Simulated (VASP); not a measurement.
# HBr (C2/m) in VASP: single point with r2SCAN

Aim: the single point of HBr with r2SCAN.

Everything below comes from runs of VASP 6.6.1. Logs are shortened: lines on timing, memory, paths and dates and some standing lists are left out, and cuts for length are marked.

## (1) The cell of the first run

Symmetry: C2/m, No. 12, monoclinic system. Conventional cell: a = 3.337 Å, b = 7.594 Å, c = 4.109 Å, α = 90.00°, β = 112.23°, γ = 90.00°. Around H (site symmetry 2/m) lie 2 Br at 1.67 Å. Br (site symmetry 2/m) has 2 H at 1.67 Å as nearest neighbours.

## (2) Single point, r2SCAN (shear of c along a, cell held, atoms relaxed: -3.0 %)

POSCAR reads:

```
HBr
1.0
    3.3371903104      0.0000000000      0.0000000000
    0.0000000000      7.5944055448      0.0000000000
   -0.2281851856      0.0000000000      7.6061728530
H Br
4 4
Direct
    0.0000000000      0.0000000000      0.0000000000
    0.0000000000      0.5000000000      0.5000000000
    0.5000000000      0.0000000000      0.5000000000
    0.5000000000      0.5000000000      0.0000000000
    0.5000000000      0.0000000000      0.0000000000
    0.5000000000      0.5000000000      0.5000000000
    0.0000000000      0.0000000000      0.5000000000
    0.0000000000      0.5000000000      0.0000000000
```

INCAR.step1 reads:

```
ALGO = Normal
EDIFF = 1E-4
ENCUT = 520
GGA = PE
ISMEAR = 0
LASPH = True
LCHARG = False
LREAL = False
LWAVE = True
NBANDS = 26
NELM = 100
PREC = Accurate
SIGMA = 0.02
```

INCAR.step2 reads:

```
ALGO = Normal
EDIFF = 1E-6
ENCUT = 520
ISIF = 2
ISMEAR = 0
ISTART = 1
LASPH = True
LCHARG = False
LMIXTAU = True
LREAL = False
LWAVE = False
METAGGA = R2SCAN
NBANDS = 26
NELM = 100
PREC = Accurate
SIGMA = 0.02
```

KPOINTS reads:

```
k-points
0
Gamma
  8 4 4
```

Potentials or basis: VASP PAW PBE potentials, release 64 (H, Br).

The run is started by

```console
> cat potpaw_PBE.64/H/POTCAR potpaw_PBE.64/Br/POTCAR > POTCAR
> cp INCAR.step1 INCAR
> mpirun -np 1 vasp_std > vasp.out
> cp INCAR.step2 INCAR
> mpirun -np 1 vasp_std > vasp.out
```

OUTCAR:

```text
EDIFF = 1E-6
   ENCUT = 520
   ISIF = 2
   ISMEAR = 0
   ISTART = 1
   LASPH = True
   LREAL = False
   METAGGA = R2SCAN
   NELM = 100
   PREC = Accurate

 ion  position               nearest neighbor table
   1  0.000  0.000  0.000-   5 1.67   5 1.67
   2  0.000  0.500  0.500-   6 1.67   6 1.67
   3  0.500  0.000  0.500-   7 1.67   7 1.67
   4  0.500  0.500  0.000-   8 1.67   8 1.67
   5  0.500  0.000  0.000-   1 1.67   1 1.67
   6  0.500  0.500  0.500-   2 1.67   2 1.67
   7  0.000  0.000  0.500-   3 1.67   3 1.67
   8  0.000  0.500  0.000-   4 1.67   4 1.67

  LATTYP: Found a simple monoclinic cell.
 ALAT       =     3.3371903104
 B/A-ratio  =     2.2756884800
 C/A-ratio  =     2.2802400083
 COS(beta)  =    -0.0299865091

  Lattice vectors:

 A1 = (   3.3371903104,   0.0000000000,   0.0000000000)
 A2 = (   0.0000000000,   7.5944055448,   0.0000000000)
 A3 = (  -0.2281851856,   0.0000000000,   7.6061728530)

Analysis of symmetry for initial positions (statically):
=====================================================================
 Subroutine PRICEL returns following result:

  LATTYP: Found a base centered monoclinic cell.
 ALAT       =     3.3371903104
 B/A-ratio  =     2.2756884800
 C/A-ratio  =     1.2311317578
 COS(beta)  =    -0.3783606248

  Lattice vectors:

 A1 = (  -1.6685951552,   3.7972027724,   0.0000000000)
 A2 = (  -1.6685951552,  -3.7972027724,   0.0000000000)
 A3 = (   1.5545025624,   0.0000000000,   3.8030864265)

   4 primitive cells build up your supercell.

 Routine SETGRP: Setting up the symmetry group for a
 simple monoclinic supercell.

 Subroutine GETGRP returns: Found  4 space group operations
 (whereof  4 operations were pure point group operations)
 out of a pool of  4 trial point group operations.

The static configuration has the point symmetry C_2h.

Analysis of symmetry for dynamics (positions and initial velocities):
=====================================================================
 Subroutine PRICEL returns following result:

  LATTYP: Found a base centered monoclinic cell.
 ALAT       =     3.3371903104
 B/A-ratio  =     2.2756884800
 C/A-ratio  =     1.2311317578
 COS(beta)  =    -0.3783606248

  Lattice vectors:

 A1 = (  -1.6685951552,   3.7972027724,   0.0000000000)
[... 108 lines left out ...]
   LSORBIT =      F    spin-orbit coupling
   LASPH  =      T    aspherical Exc in radial PAW
   ENCUT  =  520.0 eV  38.22 Ry    6.18 a.u.   6.20 14.12 14.15*2*pi/ulx,y,z
   NELM   =    100;   NELMIN=  2; NELMDL=  0     # of ELM steps
   EDIFF  = 0.1E-05   stopping-criterion for ELM
   LREAL  =      F    real-space projection
[... 7 lines left out ...]
   TEBEG  =    0.0;   TEEND  =   0.0 temperature during run
   PSTRESS=    0.0 pullay stress
   NELECT =      32.0000    total number of electrons
   NUPDOWN=      -1.0000    fix difference up-down
   EMIN   =  10.00;   EMAX   =-10.00  energy-range for DOS
   EFERMI =   0.00;   METHOD = LEGACY
   ISMEAR =     0;   SIGMA  =   0.02  broadening in eV -4-tet -1-fermi 0-gaus
   EFERMI_NEDOS =   21; number of points for ismear=-14 and -15
   IALGO  =     38    algorithm
   IMIX   =      4    mixing-type and parameters
     AMIX     =   0.40;   BMIX     =  1.00
     AMIX_MAG =   1.60;   BMIX_MAG =  1.00
  volume/ion in A,a.u.               =      24.10       162.61
  Fermi-wavevector in a.u.,A,eV,Ry     =   0.899728  1.700239 11.014055  0.809510
  Thomas-Fermi vector in A             =   2.022598
   LORBIT       =      0    0 simple, 1 ext, 2 COOP (PROOUT), +10 PAW based schemes
   METAGGA = R2SCAN    functional components
   LHFCALC =     F    Hartree Fock is set to
   AEXX    =    0.0000 exact exchange contribution
   IVDW    =     0    specifies the selected vdW correction
   LEPSILON=     F    determine dielectric tensor
   LRPA    =     F    only Hartree local field effects (RPA)
 non-spin polarized calculation
 Gauss-broadening in eV      SIGMA  =   0.02
  energy-cutoff  :      520.00
  volume of cell :      192.77
 maximum number of plane-waves:      5212
 NGX is ok and might be reduce to    28
   NGX = 13   NGY = 29   NGZ = 29

 number of electron      31.9999997 magnetization

 Free energy of the ion-electron system (eV)
  ---------------------------------------------------
  ext. energy  EPLUGINS =         0.00000000
  ---------------------------------------------------
  free energy    TOTEN  =       -66.31125602 eV

  energy without entropy =      -66.31125602  energy(sigma->0) =      -66.31125602

 E-fermi :  -2.7969     XC(G=0):  -7.2605

 val. band max:       -2.8950254916   @ k =   0.2500   0.0000  -0.0000
 cond. band min:      -1.1960316838   @ k =   0.0000   0.0000   0.0000
 fundamental gap:      1.6989938078
 Fermi energy:        -2.7968885047

 k-point     1 :       0.0000    0.0000    0.0000
  band No.  band energies     occupation
      1     -17.7466      2.00000
      2     -17.6079      2.00000
      3     -17.6063      2.00000
      4     -17.4784      2.00000
      5      -4.7562      2.00000
      6      -4.7535      2.00000
[... 685 lines left out ...]
     25       7.9663      0.00000
     26       8.0510      0.00000

 [... further k-points ...]

------------------------ aborting loop because EDIFF is reached ----------------------------------------

  FORCE on cell =-STRESS in cart. coord.  units (eV):
  Direction    XX          YY          ZZ          XY          YZ          ZX
  --------------------------------------------------------------------------------------
  -------------------------------------------------------------------------------------
  Total        0.0222908     -0.0364131     -0.0327369      0.0000000      0.0000000      0.1173501
  in kB        0.1852662     -0.3026410     -0.2720864      0.0000000      0.0000000      0.9753334
  external PRESSURE =      -0.1298204 kB  Pullay stress =       0.0000000 kB

 VOLUME and BASIS-vectors are now :
 -----------------------------------------------------------------------------
  energy-cutoff  :      520.00
  volume of cell :      192.77
      direct lattice vectors                 reciprocal lattice vectors
     3.337190310  0.000000000  0.000000000     0.299653273  0.000000000  0.008989598
     0.000000000  7.594405545  0.000000000     0.000000000  0.131675876  0.000000000
    -0.228185186  0.000000000  7.606172853     0.000000000  0.000000000  0.131472163

 POSITION                                       TOTAL-FORCE (eV/Angst)
 -----------------------------------------------------------------------------------
      0.00000      0.00000      0.00000        -0.000000     -0.000000     -0.000000
     -0.11409      3.79720      3.80309        -0.000000     -0.000000     -0.000000
      1.55450      0.00000      3.80309        -0.000000     -0.000000     -0.000000
      1.66860      3.79720      0.00000        -0.000000     -0.000000     -0.000000
      1.66860      0.00000      0.00000         0.000000     -0.000000     -0.000000
      1.55450      3.79720      3.80309         0.000000      0.000000     -0.000000
     -0.11409      0.00000      3.80309        -0.000000      0.000000      0.000000
      0.00000      3.79720      0.00000         0.000000      0.000000     -0.000000
 -----------------------------------------------------------------------------------
    total drift:                                0.000000      0.000000     -0.000000

  FREE ENERGIE OF THE ION-ELECTRON SYSTEM (eV)
  ---------------------------------------------------
  free  energy   TOTEN  =       -66.3112560188 eV

  energy  without entropy=      -66.3112560188  energy(sigma->0) =      -66.31125602
```

OUTCAR.step1:

```text
EDIFF = 1E-4
   ENCUT = 520
   GGA = PE
   ISMEAR = 0
[... 959 lines left out ...]
      1.66860      0.00000      0.00000        -0.000000      0.000000     -0.000000
      1.55450      3.79720      3.80309        -0.000000     -0.000000      0.000000
     -0.11409      0.00000      3.80309        -0.000000     -0.000000      0.000000
      0.00000      3.79720      0.00000         0.000000      0.000000     -0.000000
 -----------------------------------------------------------------------------------
    total drift:                                0.000000      0.000000     -0.000000

  FREE ENERGIE OF THE ION-ELECTRON SYSTEM (eV)
  ---------------------------------------------------
  free  energy   TOTEN  =       -19.4873057715 eV

  energy  without entropy=      -19.4873057715  energy(sigma->0) =      -19.48730577
```

OSZICAR.step1:

```text
N       E                     dE             d eps       ncg     rms          rms(c)
DAV:   1     0.194416576162E+03    0.19442E+03   -0.11920E+04  2808   0.982E+02
DAV:   2    -0.538408619293E+00   -0.19495E+03   -0.18396E+03  3956   0.180E+02
DAV:   3    -0.193378923307E+02   -0.18799E+02   -0.18628E+02  3558   0.611E+01
DAV:   4    -0.195966142785E+02   -0.25872E+00   -0.25851E+00  3344   0.853E+00
DAV:   5    -0.195998229286E+02   -0.32087E-02   -0.32081E-02  3466   0.949E-01    0.789E+00
DAV:   6    -0.194867177126E+02    0.11311E+00   -0.15153E-01  3204   0.175E+00    0.501E+00
DAV:   7    -0.194897406430E+02   -0.30229E-02   -0.19554E-01  3150   0.207E+00    0.472E-01
DAV:   8    -0.194866148288E+02    0.31258E-02   -0.20278E-02  3032   0.694E-01    0.257E-01
DAV:   9    -0.194869764514E+02   -0.36162E-03   -0.74023E-04  3352   0.134E-01    0.109E-01
DAV:  10    -0.194872783456E+02   -0.30189E-03   -0.19881E-04  2442   0.774E-02    0.410E-02
DAV:  11    -0.194873057715E+02   -0.27426E-04   -0.26953E-05  1754   0.276E-02
   1 F= -.19487306E+02 E0= -.19487306E+02  d E =-.110515E-27
```

Run time: 7.5 min. Hardware: 1 thread of Intel Xeon 6975P-C (Granite Rapids), shared host; peak memory 0.44 GiB.

What came out:

```yaml
Free_energy: -66.3113 eV
Pressure: 0.0 GPa
Band_gap_on_the_k_mesh: 1.70 eV
```

Stress tensor (GPa, compression positive):
```
 0.02  0.00  0.10
 0.00 -0.03  0.00
 0.10  0.00 -0.03
```

Caveat: the PAW data sets were made with another functional, which shifts forces and pressure a little. A k mesh can miss the band edges.
